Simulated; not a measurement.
**FeN: enthalpy against pressure**

FeN, F-43m, a = 4.223 Å. The structure is a COD entry; whether it is the stable form wasn't checked. The program: PBE, PAW, 420 eV, Γ-centred 18×18×18 mesh on 2 atoms, Gaussian smearing 0.10 eV; no spin polarisation. Cell and atoms are relaxed at each pressure, and no other structure is tried, so the rows at high pressure may lie past a change of phase. y is the enthalpy over the state at zero pressure; there V0 = 9.416 Å³/atom. The pressures are the targets, met within 0.06 GPa.

| P (GPa) | y (eV/atom) |
| --- | --- |
| -2.0 | -0.1180 |
| 0.0 | 0.0000 |
| 2.0 | 0.1171 |
| 5.0 | 0.2912 |
| 10.0 | ? |
| 20.0 | 1.1367 |
| 40.0 | 2.2106 |

Question: Fit y = c1 P + c2 P² + c3 P³ to the other rows, say what c1 and c2 mean, and predict the missing value.

Answer: Least squares on the rows shown. y = 0.058762 P − 0.00010529 P² + 4.4673×10⁻⁷ P³. Since dH/dP = V, c1 is V0: 0.058762 eV/GPa × 160.2 = 9.414 Å³ against 9.416; c2 = −V0/(2B0) gives B0 = 279 GPa, where a Birch–Murnaghan fit to the volumes of the same runs (not shown) gives 271 GPa. At P = 10.0 the fit asked for gives 0.5775 eV/atom. The run gave 0.5775 eV/atom, the same to the digits shown.

Spin polarisation was left out, and a magnetic state may lie lower.

Timing: 7 of the runs behind this (inputs of 2 atoms) needed 6.1 to 28 s of wall time each (median 17 s), on one thread of Arm Neoverse V1 (where recorded). Among them: PBE cell relaxation, 28 s. Some hosts were shared, so the times are rough. The program was a development build.
